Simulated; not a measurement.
**Notes on a calculation: PbI₂**

Computed with an electronic-structure code (plane waves, PAW, 420 eV cutoff): PBE, scalar-relativistic, no spin polarisation, 8×8×2 k-mesh, Gaussian smearing of 0.05 eV; PAW files: the program's generated set soft_2.

The chain of runs began from a cell as deposited in COD, expanded in volume. The relaxation kept the space group but changed the cell's proportions, one axis by 6 % at equal volume, so the results may not describe the measured structure. The database's entry of this formula in the relaxed cell's space group, P6_3mc, has axes of 4.557 × 4.557 × 13.958 Å and 41.84 Å³/atom (1963), the relaxed one 4.674 × 4.674 × 15.714 Å and 49.55.

The start:

```xyz
6
Lattice="4.5721 0.0000 0.0000 -2.2861 3.9596 0.0000 0.0000 0.0000 14.0044" Properties=species:S:1:pos:R:3 pbc="T T T"
Pb    0.0000    2.6397    0.0000
Pb    2.2861    1.3199    7.0022
I     0.0000    2.6397    5.1396
I     2.2861    1.3199   12.1418
I     0.0000    0.0000    8.8648
I     0.0000    0.0000    1.8626
```

The runs in order:

```
run  level  k-mesh                    kind  V (Å³/atom)  P (GPa)  E − E(final) (meV/atom)  gap on the mesh (eV)
  1    PBE   8×8×2  cell and atoms relaxed        49.55      0.0                      0.0                  2.45
  2    PBE   8×8×2  cell and atoms relaxed        49.55      0.0                      0.0                  2.45
```

Cell and atoms are those of this level's equilibrium.

The final structure (symmetry read at 0.01 Å). Symmetry: P6_3mc, No. 186, hexagonal system. The conventional cell has a = 4.674 Å, b = 4.674 Å, c = 15.714 Å, α = 90.00°, β = 90.00°, γ = 120.00°. Around Pb (site symmetry 3m) lie 6 I at 3.28 Å. I (site symmetry 3m) has 3 Pb at 3.28 Å as nearest neighbours. Around I (site symmetry 3m) lie 3 Pb at 3.28 Å. (Shells end 15 % past the nearest neighbour.)

```tsv
atom	site	symmetry	x	y	z
Pb	2b	3m.	0.3333	0.6667	0.0000
I	2b	3m.	0.3333	0.6667	0.3817
I	2a	3m.	0.0000	0.0000	0.6183
```

- At the final geometry the gap, band path included, is 2.45 eV.
- The elastic tensor is positive definite (smallest eigenvalue 0.4 GPa).
- Against the elements' standard states, run alike and uncorrected, the formation energy is -0.67 eV/atom.
- The runs in the table took roughly 5 core-minutes.

**Why it comes out so.**

Shannon's ionic radii give a check on the bond lengths: Pb²⁺ with 6 neighbours 1.19 Å + I⁻ 2.20 Å (six-fold value) = 3.39 Å against a computed mean of 3.28 Å. The largest miss is -3 %; bonds shorter than the sum are usual where the bond is partly covalent, as with large, soft anions.

Bader charges against formal ones: Pb +0.95 (+2), I −0.48 (−1). The cations give up 48 % of the formal charge; Bader charges stay under formal ones because the anions' density reaches into the cations' basins, the more so the higher the formal charge and the softer the anion.

Semilocal functionals underestimate band gaps, commonly by a third or more. For elements this heavy, spin–orbit coupling would shift levels and gaps; it isn't included here. The structure is layered, and this functional has no dispersion term, so the layers' spacing is poorly fixed, often too long, and so is what hangs on it.
